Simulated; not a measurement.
## HfPt: pressure against volume scale

All results are calculated. Periodic Kohn-Sham DFT of a crystal at fixed atoms, scaled to volume_scale times the given cell; pressure positive in compression, energy less spherical unpolarised free atoms, largest_vzz the field gradient of largest size among the nuclei.

The cell before it is scaled or strained (space group Pm-3m, No. 221):
```
CELL_PARAMETERS angstrom
3.23000 0.00000 0.00000
0.00000 3.23000 0.00000
0.00000 0.00000 3.23000
ATOMIC_POSITIONS crystal
Hf 0.00000 0.00000 0.00000
Pt 0.50000 0.50000 0.50000
```

Settings of every row: method all-electron PAW; functional PBEsol; relativity scalar; k mesh 11x11x11; filling fermi-dirac; smearing width 0.03 eV; nucleus gaussian.

Atom start moment: 0 on all atoms.

Limits: no spin-orbit coupling on heavy atoms.

```csv
row,volume scale,V (Å³/atom),pressure (GPa)
1,0.94,15.838,30.254
2,0.96,16.175,23.874
3,0.98,16.512,?
4,0.99,16.681,15.576
5,1,16.849,13.095
6,1.01,17.018,10.734
7,1.02,17.186,8.481
8,1.04,17.523,4.268
9,1.06,17.86,0.411
```

Question: what pressure should row 3 give?

Worked fit of pressure. Take u = (V_r/V)^(2/3) − 1 with V_r = 16.934 Å³ an atom, which is twice the finite (Eulerian) strain; such expansions in the strain, on which the Birch-Murnaghan equation of state is built, carry the rest volume and the bulk modulus. The shown rows have u = 0.04562, 0.03104, 0.01009, 0.00336, -0.00329, -0.0098, -0.02254, -0.03487. Least squares give pressure = 11.8897 + 356.011 × u + 876.26 × u² + 3135 × u³ GPa; a parabola predicts inner rows, each left out in turn, worse (root mean square 0.049 against 0.0071 GPa). The rows lie off it by 0.002, -0.004, 0.002, -0.001, 0.006, -0.001, -0.006, 0.003 (root mean square 0.0037 GPa). The withheld row has u = 0.01697, so the fit gives 11.8897 + 356.011 × (0.01697) + 876.26 × (0.01697)² + 3135 × (0.01697)³ = 18.199 GPa.

The calculation gave 18.191 GPa. The fit lies 0.008 GPa (0.027 % of the column's range) above it; its largest miss of a shown row is 0.006 GPa.

Timing: 9 timed runs behind this (inputs of 2 atoms) needed 13 to 25 s of wall time each (median 14 s), on one thread of Intel Xeon 6975P-C (Granite Rapids). Launch command: `dft run input.yaml --threads 1 --pin off --max-ram 3072MiB --backend cpu --events-out ev --progress --plain --runs-dir out`. The hosts were shared, so the times are rough. The program was a development build.
